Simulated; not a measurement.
GeS:

```
Ge S
1.0
     1.93412   -5.52900    0.00000
     1.93412    5.52900    0.00000
     0.00000    0.00000    3.86175
Ge S
2 2
Direct
  0.13830 0.86170 0.25000
  0.86170 0.13830 0.75000
  0.35090 0.64910 0.25000
  0.64910 0.35090 0.75000
```

Measurements of this composition are mostly on another form, of space group No. 62.

Base run:

```yaml
Program: an electronic-structure code
Functional: PBEsol
Potentials_or_basis: built-in PAW
Cutoff: "420 eV (not typed: the program's choice for these potentials)"
k_mesh: 7 × 7 × 7
Occupations: fermi-dirac, width 0.05 eV
Spin: no spin polarisation
```

Its results: band gap on the k mesh 0.72 eV, indirect (least direct gap 1.31 eV); pressure -1.8 GPa; largest force 0.169 eV/Å.

Question: The run is repeated on the same cell with these changes: functional from PBEsol to PBE. What comes out?

Answer: Band gap on the k mesh 0.79 eV, indirect (least direct gap 1.38 eV); pressure 1.6 GPa; largest force 0.247 eV/Å.

PBE binds less tightly than PBEsol, so the same cell stands under more pressure.

Caveats: the k mesh misses the band edges, so the gap on the mesh is wider than the one along the path; the PAW data sets come from PBE, with cores solved anew for the run's functional, which leaves a small shift of forces and pressure (some runs).

Wall time of the runs with 4 atoms in the input: PBE band structure, 12 s; PBEsol band structure, 12 s. They ran on one thread of Intel Xeon at 2.3 GHz. Launch command: `dft run input.yaml --threads 1 --pin off --max-ram 3584MiB --backend cpu --events-out ev --progress --plain --runs-dir out`. This isn't a like-for-like benchmark. The hosts were shared, so the times are rough. The program was a development build.
